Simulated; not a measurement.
**NbAl3: relaxation of cell and atoms with PBEsol**

Crystal: NbAl3.

```
CELL_PARAMETERS angstrom
-1.91698 1.91698 4.29245
1.91698 -1.91698 4.29245
1.91698 1.91698 -4.29245
ATOMIC_POSITIONS crystal
Nb 0.00000 0.00000 0.00000
Al 0.25000 0.75000 0.50000
Al 0.75000 0.25000 0.50000
Al 0.50000 0.50000 0.00000
```

The cell comes from a database or a generator and needn't be the stable form of this composition.

| Property | Result |
| --- | --- |
| Program | unnamed code |
| Task | relaxation of cell and atoms |
| Functional | PBEsol |
| Potentials or basis | built-in PAW |
| Cutoff | 420 eV (not typed: the program's choice for these potentials) |
| k mesh | 10 × 10 × 10 |
| Occupations | fermi-dirac, width 0.05 eV |
| Spin | no spin polarisation |
| Target pressure (GPa) | 0 |

```
Relaxed volume                         : 15.66 Å³/atom
Relaxed cell                           : a = 5.066 Å, b = 5.066 Å, c = 5.066 Å, α = 135.66°, β = 135.66°, γ = 64.51°
Space group after relaxing (to 0.05 Å) : I4/mmm (No. 139)
Energy gained by relaxing              : 0.4 meV/atom
Ionic steps                            : 5
Pressure after relaxing                : 0.0 GPa
Band gap on the k mesh                 : none (metal or under the smearing width)
```

The path:
| step | energy change (eV) | largest force (eV/Å) | volume (Å³) |
| --- | --- | --- | --- |
| 1 | 0.0000 | 0.0000 | 63.10 |
| 2 | -0.0010 | 0.0000 | 62.31 |
| 3 | -0.0016 | 0.0000 | 62.64 |
| 4 | -0.0016 | 0.0000 | 62.64 |
| 5 | -0.0015 | 0.0000 | 62.64 |

Final structure:
```
CELL_PARAMETERS angstrom
-1.91176 1.91176 4.28442
1.91176 -1.91176 4.28442
1.91176 1.91176 -4.28442
ATOMIC_POSITIONS crystal
Nb 0.00000 0.00000 0.00000
Al 0.25000 0.75000 0.50000
Al 0.75000 0.25000 0.50000
Al 0.50000 0.50000 0.00000
```

Levels at points of the mesh, in eV from the Fermi level:
```
              k point  band 8  band 9  band 10  band 11  band 12  band 13  band 14  band 15
   (0.00, 0.00, 0.00)   -2.72   -2.10    -2.10     0.06     1.65     1.65     1.93     2.25
  (0.00, 0.00, -0.50)   -4.00   -2.86    -2.65    -2.07     1.60     1.75     2.67     2.94
  (0.00, -0.50, 0.00)   -3.03   -2.13    -1.27    -0.34     1.55     1.84     2.80     2.89
(-0.50, -0.50, -0.50)   -1.08   -1.08    -1.02    -0.10    -0.10     0.23     3.04     5.39
```

Run time: 18 s on 2 threads of Arm Neoverse V1 (shared host), peak memory 0.42 GiB.

Caveat: the plane-wave basis is chosen anew once the cell has moved, so the energies of steps on either side of that aren't comparable; the PAW data sets come from PBE, with cores solved anew for the run's functional, which leaves a small shift of forces and pressure.
